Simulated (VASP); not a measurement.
# MgO2 (Pa-3) in VASP: further runs

Runs on MgO2. Level: PBE. Tasks: band structure.

Program: VASP 6.6.1. These are calculated values, not measurements. Logs are shortened: lines on timing, memory, paths and dates and some standing lists are left out, and cuts for length are marked.

### Step 1. The crystal as given

Symmetry: Pa-3, No. 205, cubic system. Conventional cell: a = 4.829 Å, b = 4.829 Å, c = 4.829 Å, α = 90.00°, β = 90.00°, γ = 90.00°. Mg (site symmetry -3) is surrounded by 6 O at 2.07 Å. Around O (site symmetry 3) lie 1 O at 1.50 Å.

The cell is a database's computed one.

### Step 2. Band structure, PBE

File POSCAR:

```
MgO2
1.0
    4.8286124700      0.0000000000      0.0000000000
    0.0000000000      4.8286124700      0.0000000000
    0.0000000000      0.0000000000      4.8286124700
Mg O
4 8
Direct
    0.0000000000      0.0000000000      0.0000000000
    0.5000000000      0.0000000000      0.5000000000
    0.5000000000      0.5000000000      0.0000000000
    0.0000000000      0.5000000000      0.5000000000
    0.5894244400      0.9105755600      0.0894244400
    0.9105755600      0.0894244400      0.5894244400
    0.0894244400      0.5894244400      0.9105755600
    0.4105755600      0.4105755600      0.4105755600
    0.5894244400      0.5894244400      0.5894244400
    0.9105755600      0.4105755600      0.0894244400
    0.0894244400      0.9105755600      0.4105755600
    0.4105755600      0.0894244400      0.9105755600
```

File INCAR.step1:

```
PREC = Accurate
ENCUT = 500
EDIFF = 1E-6
ISMEAR = -1
SIGMA = 0.05
LREAL = False
LASPH = True
NELM = 100
ALGO = Normal
ISIF = 2
LWAVE = False
LCHARG = True
GGA = PE
```

File KPOINTS.step1:

```
regular mesh
0
Gamma
  6 6 6
```

File INCAR.step2:

```
PREC = Accurate
ENCUT = 500
EDIFF = 1E-6
ISMEAR = 0
SIGMA = 0.05
LREAL = False
LASPH = True
NELM = 100
ALGO = Normal
ISIF = 2
LWAVE = False
LCHARG = False
GGA = PE
ICHARG = 11
```

File KPOINTS.step2:

```
path GXMGRX,MR
15
line-mode
reciprocal
 0.0000000000  0.0000000000  0.0000000000  G
 0.0000000000  0.5000000000  0.0000000000  X

 0.0000000000  0.5000000000  0.0000000000  X
 0.5000000000  0.5000000000  0.0000000000  M

 0.5000000000  0.5000000000  0.0000000000  M
 0.0000000000  0.0000000000  0.0000000000  G

 0.0000000000  0.0000000000  0.0000000000  G
 0.5000000000  0.5000000000  0.5000000000  R

 0.5000000000  0.5000000000  0.5000000000  R
 0.0000000000  0.5000000000  0.0000000000  X

 0.5000000000  0.5000000000  0.0000000000  M
 0.5000000000  0.5000000000  0.5000000000  R
```

Potentials or basis: VASP PAW PBE potentials, release 64 (Mg, O).

Run with:

```
$ cat potpaw_PBE.64/Mg/POTCAR potpaw_PBE.64/O/POTCAR > POTCAR
$ cp INCAR.step1 INCAR
$ cp KPOINTS.step1 KPOINTS
$ mpirun -np 1 vasp_std > vasp.out
$ cp INCAR.step2 INCAR
$ cp KPOINTS.step2 KPOINTS
$ mpirun -np 1 vasp_std > vasp.out
```

OUTCAR:

```text
PREC = Accurate
   ENCUT = 500
   EDIFF = 1E-6
   ISMEAR = 0
   LREAL = False
   LASPH = True
   NELM = 100
   ISIF = 2
   GGA = PE
   ICHARG = 11

 ion  position               nearest neighbor table
   1  0.000  0.000  0.000-   5 2.07   6 2.07   7 2.07  10 2.07  11 2.07  12 2.07   2 3.41   3 3.41
                             4 3.41   2 3.41   4 3.41   3 3.41   4 3.41   4 3.41   2 3.41   3 3.41
   2  0.500  0.000  0.500-   5 2.07   6 2.07   8 2.07   9 2.07  11 2.07  12 2.07   1 3.41   3 3.41
                             4 3.41   1 3.41   3 3.41   3 3.41   4 3.41   3 3.41   1 3.41   4 3.41
   3  0.500  0.500  0.000-   5 2.07   7 2.07   8 2.07   9 2.07  10 2.07  12 2.07   1 3.41   2 3.41
                             4 3.41   2 3.41   4 3.41   1 3.41   2 3.41   2 3.41   1 3.41   4 3.41
   4  0.000  0.500  0.500-   6 2.07   7 2.07   8 2.07   9 2.07  10 2.07  11 2.07   1 3.41   2 3.41
                             3 3.41   1 3.41   3 3.41   1 3.41   2 3.41   1 3.41   2 3.41   3 3.41
   5  0.589  0.911  0.089-  12 1.50   2 2.07   3 2.07   1 2.07
   6  0.911  0.089  0.589-  11 1.50   2 2.07   4 2.07   1 2.07
   7  0.089  0.589  0.911-  10 1.50   3 2.07   4 2.07   1 2.07
   8  0.411  0.411  0.411-   9 1.50   3 2.07   4 2.07   2 2.07
   9  0.589  0.589  0.589-   8 1.50   3 2.07   4 2.07   2 2.07
  10  0.911  0.411  0.089-   7 1.50   3 2.07   4 2.07   1 2.07
  11  0.089  0.911  0.411-   6 1.50   2 2.07   4 2.07   1 2.07
  12  0.411  0.089  0.911-   5 1.50   2 2.07   3 2.07   1 2.07

  LATTYP: Found a simple cubic cell.
 ALAT       =     4.8286124700

  Lattice vectors:

 A1 = (   4.8286124700,   0.0000000000,   0.0000000000)
 A2 = (   0.0000000000,   4.8286124700,   0.0000000000)
 A3 = (   0.0000000000,   0.0000000000,   4.8286124700)

Analysis of symmetry for initial positions (statically):
=====================================================================
 Subroutine PRICEL returns:
 Original cell was already a primitive cell.

 Routine SETGRP: Setting up the symmetry group for a
 simple cubic supercell.

 Subroutine GETGRP returns: Found 24 space group operations
 (whereof  6 operations were pure point group operations)
 out of a pool of 48 trial point group operations.

The static configuration has the point symmetry S_6 .
 The point group associated with its full space group is T_h .

Analysis of symmetry for dynamics (positions and initial velocities):
=====================================================================
 Subroutine PRICEL returns:
 Original cell was already a primitive cell.

 Routine SETGRP: Setting up the symmetry group for a
 simple cubic supercell.

 Subroutine GETGRP returns: Found 24 space group operations
 (whereof  6 operations were pure point group operations)
 out of a pool of 48 trial point group operations.

The dynamic configuration has the point symmetry S_6 .
 The point group associated with its full space group is T_h .

 Subroutine INISYM returns: Found 24 space group operations
 (whereof  6 operations are pure point group operations),
 and found     1 'primitive' translations

----------------------------------------------------------------------------------------

                                     Primitive cell

  volume of cell :     112.5815

  direct lattice vectors                    reciprocal lattice vectors
     4.828612470  0.000000000  0.000000000     0.207098831  0.000000000  0.000000000
     0.000000000  4.828612470  0.000000000     0.000000000  0.207098831  0.000000000
     0.000000000  0.000000000  4.828612470     0.000000000  0.000000000  0.207098831

  length of vectors
     4.828612470  4.828612470  4.828612470     0.207098831  0.207098831  0.207098831

  position of ions in fractional coordinates (direct lattice)
     0.000000000  0.000000000  0.000000000
     0.500000000  0.000000000  0.500000000
     0.500000000  0.500000000  0.000000000
     0.000000000  0.500000000  0.500000000
     0.589424440  0.910575560  0.089424440
     0.910575560  0.089424440  0.589424440
     0.089424440  0.589424440  0.910575560
     0.410575560  0.410575560  0.410575560
     0.589424440  0.589424440  0.589424440
     0.910575560  0.410575560  0.089424440
     0.089424440  0.910575560  0.410575560
     0.410575560  0.089424440  0.910575560

  ion indices of the primitive-cell ions
   primitive index   ion index
                 1           1
                 2           2
                 3           3
                 4           4
                 5           5
                 6           6
                 7           7
                 8           8
                 9           9
                10          10
                11          11
                12          12

----------------------------------------------------------------------------------------

 KPOINTS: path GXMGRX,MR

Interpolating k-points between supplied coordinates.

 Line segments in fractional coordinates (reciprocal lattice):
    0.000000  0.000000  0.000000  ...  0.000000  0.500000  0.000000
    0.000000  0.500000  0.000000  ...  0.500000  0.500000  0.000000
    0.500000  0.500000  0.000000  ...  0.000000  0.000000  0.000000
    0.000000  0.000000  0.000000  ...  0.500000  0.500000  0.500000
    0.500000  0.500000  0.500000  ...  0.000000  0.500000  0.000000
    0.500000  0.500000  0.000000  ...  0.500000  0.500000  0.500000

 Generated    15 points on each line segment, for a total of     90 k-points:

 Following reciprocal coordinates:
            Coordinates               Weight
  0.000000  0.000000  0.000000      0.011111
  0.000000  0.035714  0.000000      0.011111
  0.000000  0.071429  0.000000      0.011111
  0.000000  0.107143  0.000000      0.011111
  0.000000  0.142857  0.000000      0.011111
  0.000000  0.178571  0.000000      0.011111
[... 16 lines left out ...]
  0.250000  0.500000  0.000000      0.011111
  0.285714  0.500000  0.000000      0.011111
 [... further k-points ...]
   k-points           NKPTS =     90   k-points in BZ     NKDIM =     90   number of bands    NBANDS=     35
   number of dos      NEDOS =    301   number of ions     NIONS =     12
   total plane-waves  NPLWV =  46656
   dimension x,y,z NGX =    36 NGY =   36 NGZ =   36
   dimension x,y,z NGXF=    72 NGYF=   72 NGZF=   72
   ions per type =               4   8
   NGX,Y,Z   is equivalent  to a cutoff of  12.39, 12.39, 12.39 a.u.
   NGXF,Y,Z  is equivalent  to a cutoff of  24.79, 24.79, 24.79 a.u.
 SYSTEM =  unknown system
   PREC   = accura    normal or accurate (medium, high low for compatibility)
   ISTART =      0    job   : 0-new  1-cont  2-samecut
   ICHARG =     11    charge: 1-file 2-atom 10-const
   ISPIN  =      1    spin polarized calculation?
   LNONCOLLINEAR =      F non collinear calculations
   LSORBIT =      F    spin-orbit coupling
   LASPH  =      T    aspherical Exc in radial PAW
   ENCUT  =  500.0 eV  36.75 Ry    6.06 a.u.   8.80  8.80  8.80*2*pi/ulx,y,z
   NELM   =    100;   NELMIN=  2; NELMDL=  0     # of ELM steps
   EDIFF  = 0.1E-05   stopping-criterion for ELM
   LREAL  =      F    real-space projection
   EDIFFG = 0.1E-04   stopping-criterion for IOM
   NSW    =      0    number of steps for IOM
   IBRION =     -1    ionic relax: 0-MD 1-quasi-New 2-CG
   NFREE  =      0    steps in history (QN), initial steepest desc. (CG)
   ISIF   =      2    stress and relaxation
   ISYM   =      2    0-nonsym 1-usesym 2-fastsym
   POTIM  = 0.5000    time-step for ionic-motion
   TEBEG  =    0.0;   TEEND  =   0.0 temperature during run
   PSTRESS=    0.0 pullay stress
   NELECT =      56.0000    total number of electrons
   NUPDOWN=      -1.0000    fix difference up-down
   EMIN   =  10.00;   EMAX   =-10.00  energy-range for DOS
   EFERMI =   0.00;   METHOD = LEGACY
   ISMEAR =     0;   SIGMA  =   0.05  broadening in eV -4-tet -1-fermi 0-gaus
   EFERMI_NEDOS =   21; number of points for ismear=-14 and -15
   IALGO  =     38    algorithm
   IMIX   =      4    mixing-type and parameters
     AMIX     =   0.40;   BMIX     =  1.00
     AMIX_MAG =   1.60;   BMIX_MAG =  1.00
  volume/ion in A,a.u.               =       9.38        63.31
  Fermi-wavevector in a.u.,A,eV,Ry     =   1.297125  2.451211 22.892254  1.682533
  Thomas-Fermi vector in A             =   2.428537
   LORBIT       =      0    0 simple, 1 ext, 2 COOP (PROOUT), +10 PAW based schemes
   GGA     = PE    functional components
   LHFCALC =     F    Hartree Fock is set to
   AEXX    =    0.0000 exact exchange contribution
   IVDW    =     0    specifies the selected vdW correction
   LEPSILON=     F    determine dielectric tensor
   LRPA    =     F    only Hartree local field effects (RPA)
 non-spin polarized calculation
 Gauss-broadening in eV      SIGMA  =   0.05
  energy-cutoff  :      500.00
  volume of cell :      112.58
 maximum number of plane-waves:      2897
 NGX is ok and might be reduce to    36

 number of electron      56.0000108 magnetization

 Free energy of the ion-electron system (eV)
  ---------------------------------------------------
  ext. energy  EPLUGINS =         0.00000000
  ---------------------------------------------------
  free energy    TOTEN  =       -66.38652648 eV

  energy without entropy =      -66.38652648  energy(sigma->0) =      -66.38652648

 E-fermi :   3.2140     XC(G=0): -10.7869

 val. band max:        2.9455293656   @ k =   0.0000   0.0000   0.0000
 cond. band min:       6.8841501061   @ k =   0.2500   0.2500   0.2500
 fundamental gap:      3.9386207405
 Fermi energy:         3.2139723468

 k-point     1 :       0.0000    0.0000    0.0000
  band No.  band energies     occupation
      1     -18.1870      2.00000
      2     -17.3817      2.00000
      3     -17.3817      2.00000
      4     -17.3817      2.00000
      5     -11.7996      2.00000
      6     -11.7996      2.00000
[... 27 lines left out ...]
     34      13.9482      0.00000
     35      13.9485      0.00000
[... 843 lines left out ...]
      5     -11.7805      2.00000
      6     -11.7805      2.00000
[... 27 lines left out ...]
     34      12.0793      0.00000
     35      13.2730      0.00000

 [... further k-points ...]

------------------------ aborting loop because EDIFF is reached ----------------------------------------

  FORCE on cell =-STRESS in cart. coord.  units (eV):
  Direction    XX          YY          ZZ          XY          YZ          ZX
  --------------------------------------------------------------------------------------
  -------------------------------------------------------------------------------------
  Total        2.6478875      2.6478875      2.6478875     -0.0000000      0.0000000      0.0000000
  in kB       37.6827904     37.6827904     37.6827904     -0.0000000      0.0000000      0.0000000
  external PRESSURE =      37.6827904 kB  Pullay stress =       0.0000000 kB

 VOLUME and BASIS-vectors are now :
 -----------------------------------------------------------------------------
  energy-cutoff  :      500.00
  volume of cell :      112.58
      direct lattice vectors                 reciprocal lattice vectors
     4.828612470  0.000000000  0.000000000     0.207098831  0.000000000  0.000000000
     0.000000000  4.828612470  0.000000000     0.000000000  0.207098831  0.000000000
     0.000000000  0.000000000  4.828612470     0.000000000  0.000000000  0.207098831

 POSITION                                       TOTAL-FORCE (eV/Angst)
 -----------------------------------------------------------------------------------
      0.00000      0.00000      0.00000        -0.000000      0.000000      0.000000
      2.41431      0.00000      2.41431        -0.000000      0.000000      0.000000
      2.41431      2.41431      0.00000        -0.000000      0.000000      0.000000
      0.00000      2.41431      2.41431        -0.000000      0.000000      0.000000
      2.84610      4.39682      0.43180         0.049437     -0.049437      0.049437
      4.39682      0.43180      2.84610        -0.049437      0.049437      0.049437
      0.43180      2.84610      4.39682         0.049437      0.049437     -0.049437
      1.98251      1.98251      1.98251        -0.049437     -0.049437     -0.049437
      2.84610      2.84610      2.84610         0.049437      0.049437      0.049437
      4.39682      1.98251      0.43180        -0.049437     -0.049437      0.049437
      0.43180      4.39682      1.98251         0.049437     -0.049437     -0.049437
      1.98251      0.43180      4.39682        -0.049437      0.049437     -0.049437
 -----------------------------------------------------------------------------------
    total drift:                                0.000000     -0.000000      0.000000

  FREE ENERGIE OF THE ION-ELECTRON SYSTEM (eV)
  ---------------------------------------------------
  free  energy   TOTEN  =       -66.3865264810 eV

  energy  without entropy=      -66.3865264810  energy(sigma->0) =      -66.38652648
```

Run time: 4.3 min. Hardware: 1 thread of Intel Xeon Platinum 8259CL at 2.50GHz (Skylake/Cascade Lake), shared host; peak memory 0.36 GiB.

What came out:

```yaml
Band_gap_on_the_k_mesh: 3.95 eV, indirect (least direct gap 4.08 eV)
Band_gap_along_the_path: 3.94 eV, indirect (least direct gap 4.06 eV)
```

Levels at the corners of the path, in eV from the valence-band top:
```
point  band 25  band 26  band 27  band 28  band 29  band 30  band 31  band 32
    Γ    -0.49    -0.49     0.00     0.00     4.57     4.58     4.58     4.58
    X    -0.71    -0.71    -0.12    -0.12     4.01     4.01     4.44     4.44
    X    -0.71    -0.71    -0.12    -0.12     4.01     4.01     4.44     4.44
    M    -0.49    -0.49    -0.49    -0.49     4.22     4.22     4.22     4.22
    M    -0.49    -0.49    -0.49    -0.49     4.22     4.22     4.22     4.22
    Γ    -0.49    -0.49     0.00     0.00     4.57     4.58     4.58     4.58
    Γ    -0.49    -0.49     0.00     0.00     4.57     4.58     4.58     4.58
    R    -0.56    -0.56    -0.56    -0.56     4.51     4.51     4.51     4.51
    R    -0.56    -0.56    -0.56    -0.56     4.51     4.51     4.51     4.51
    X    -0.71    -0.71    -0.12    -0.12     4.01     4.01     4.44     4.44
    M    -0.49    -0.49    -0.49    -0.49     4.22     4.22     4.22     4.22
    R    -0.56    -0.56    -0.56    -0.56     4.51     4.51     4.51     4.51
```

Caveat: the log is that of the step along the path at fixed density, whose energy, stress, charges and moments have no meaning.

### Step 3. Band structure, PBE

POSCAR is that of step 2.

File INCAR.step1:

```
  PREC = Accurate
  ENCUT = 520
  EDIFF = 1E-6
  ISMEAR = -1
  SIGMA = 0.05
  LREAL = False
  LASPH = True
  NELM = 80
  ALGO = Normal
  ISIF = 2
  LWAVE = False
  LCHARG = True
  GGA = PE
```

File KPOINTS.step1:

```
Automatic mesh
0
Gamma
  6 6 6
```

File INCAR.step2:

```
  PREC = Accurate
  ENCUT = 520
  EDIFF = 1E-6
  ISMEAR = 0
  SIGMA = 0.05
  LREAL = False
  LASPH = True
  NELM = 80
  ALGO = Normal
  ISIF = 2
  LWAVE = False
  LCHARG = False
  GGA = PE
  ICHARG = 11
```

Changes to KPOINTS.step2 since step 2:

```diff
@@ -1,3 +1,3 @@
 path GXMGRX,MR
-15
+10
 line-mode
```

Potentials or basis: VASP PAW PBE potentials, release 64 (Mg_pv, O).

Run with:

```
$ cat potpaw_PBE.64/Mg_pv/POTCAR potpaw_PBE.64/O/POTCAR > POTCAR
$ cp INCAR.step1 INCAR
$ cp KPOINTS.step1 KPOINTS
$ mpirun -np 1 vasp_std > vasp.out
$ cp INCAR.step2 INCAR
$ cp KPOINTS.step2 KPOINTS
$ mpirun -np 1 vasp_std > vasp.out
```

It took 3.9 min on 1 thread of Intel Xeon Platinum 8259CL at 2.50GHz (Skylake/Cascade Lake), shared host; peak memory 0.34 GiB.

Results (log left out):

```yaml
Band_gap_on_the_k_mesh: 3.95 eV, indirect (least direct gap 4.08 eV)
Band_gap_along_the_path: 3.94 eV, indirect (least direct gap 4.06 eV)
```

Levels at the corners of the path, in eV from the valence-band top:
```tsv
point	band 36	band 37	band 38	band 39	band 40	band 41	band 42	band 43	band 44	band 45
Γ	-0.49	-0.49	-0.49	0.00	0.00	4.57	4.58	4.58	4.58	6.59
X	-0.86	-0.71	-0.71	-0.12	-0.12	4.01	4.01	4.44	4.44	8.88
X	-0.86	-0.71	-0.71	-0.12	-0.12	4.01	4.01	4.44	4.44	8.88
M	-0.67	-0.48	-0.48	-0.48	-0.48	4.22	4.22	4.22	4.22	9.66
M	-0.67	-0.48	-0.48	-0.48	-0.48	4.22	4.22	4.22	4.22	9.66
Γ	-0.49	-0.49	-0.49	0.00	0.00	4.57	4.58	4.58	4.58	6.59
Γ	-0.49	-0.49	-0.49	0.00	0.00	4.57	4.58	4.58	4.58	6.59
R	-0.72	-0.55	-0.55	-0.55	-0.55	4.51	4.51	4.51	4.51	9.55
R	-0.72	-0.55	-0.55	-0.55	-0.55	4.51	4.51	4.51	4.51	9.55
X	-0.86	-0.71	-0.71	-0.12	-0.12	4.01	4.01	4.44	4.44	8.88
M	-0.67	-0.48	-0.48	-0.48	-0.48	4.22	4.22	4.22	4.22	9.66
R	-0.72	-0.55	-0.55	-0.55	-0.55	4.51	4.51	4.51	4.51	9.55
```

Caveat: the log is that of the step along the path at fixed density, whose energy, stress, charges and moments have no meaning.

### Step 4. For comparison

An earlier run on the cell as given: functional PBEsol; potentials or basis VASP PAW PBE potentials, release 64 (Mg, O); cutoff 520 eV; k mesh 6 × 6 × 6; occupations fermi-dirac, width 0.05 eV; no spin polarisation.

- Pressure: 0.3 GPa
- Largest force: 0.176 eV/Å
- Band gap on the k mesh: 3.85 eV, indirect (least direct gap 3.98 eV)

### Step 5. Overview

| task | level | potentials or basis | cutoff (eV) | ladder | gap on the mesh (eV) |
| --- | --- | --- | --- | --- | --- |
| band structure | PBE | VASP PAW PBE potentials, release 64 (Mg, O) | 500 | - | 3.95 |
| band structure | PBE | VASP PAW PBE potentials, release 64 (Mg_pv, O) | 520 | - | 3.95 |
| single point | PBEsol | VASP PAW PBE potentials, release 64 (Mg, O) | 520 | free | 3.85 |

Alike in all rows: no spin polarisation; cell as given; k mesh 6 × 6 × 6; smearing fermi-dirac 0.05 eV.

Caveats: the PAW data sets were made with another functional, which shifts forces and pressure a little (some runs).

Total energies depend on the potentials used, so only differences within one code and one set of settings carry meaning.
